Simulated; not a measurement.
The system is LuSb.

```xyz
2
Lattice="0.0000 3.0393 3.0393 3.0393 0.0000 3.0393 3.0393 3.0393 0.0000" Properties=species:S:1:pos:R:3 pbc="T T T"
Lu    0.0000    0.0000    0.0000
Sb    3.0393    3.0393    3.0393
```

The cell is a database's computed one.

```yaml
Program: an electronic-structure code
Task: relaxation of cell and atoms
Functional: LDA
Potentials_or_basis: all-electron LAPW, scalar-relativistic
Basis_error_allowed: 0.001 eV/atom
k_mesh: 8 × 8 × 8
Occupations: fermi-dirac, width 0.05 eV
Spin: no spin polarisation
```

At the start: volume 28.08 Å³/atom.

Question: How do energy, volume and symmetry change on relaxing?

Answer: Over 5 steps the energy falls by 30.8 meV/atom and the volume is 26.09 Å³/atom (-7.1 %); space group Fm-3m (No. 225, to 0.05 Å).

The path:
```tsv
step	energy change (eV)	largest force (eV/Å)	volume (Å³)
1	0.0000	0.0000	56.15
2	-0.0186	0.0000	49.14
3	-0.0612	0.0000	52.47
4	-0.0616	0.0000	52.17
5	-0.0616	0.0000	52.17
```

Final structure:
```
Lu Sb
1.0
     0.00000    2.96573    2.96573
     2.96573    0.00000    2.96573
     2.96573    2.96573    0.00000
Lu Sb
1 1
Direct
  0.00000 0.00000 0.00000
  0.50000 0.50000 0.50000
```

The LDA cell relaxation behind this (2 atoms in its input) took 67 s on one thread of Arm Neoverse N1, with a peak memory of 0.34 GiB. Command: `dft run input.yaml --threads 1 --pin off --max-ram 3072MiB --backend cpu --events-out ev --progress --plain --runs-dir out`. The host was shared with other jobs. The program was a development build.
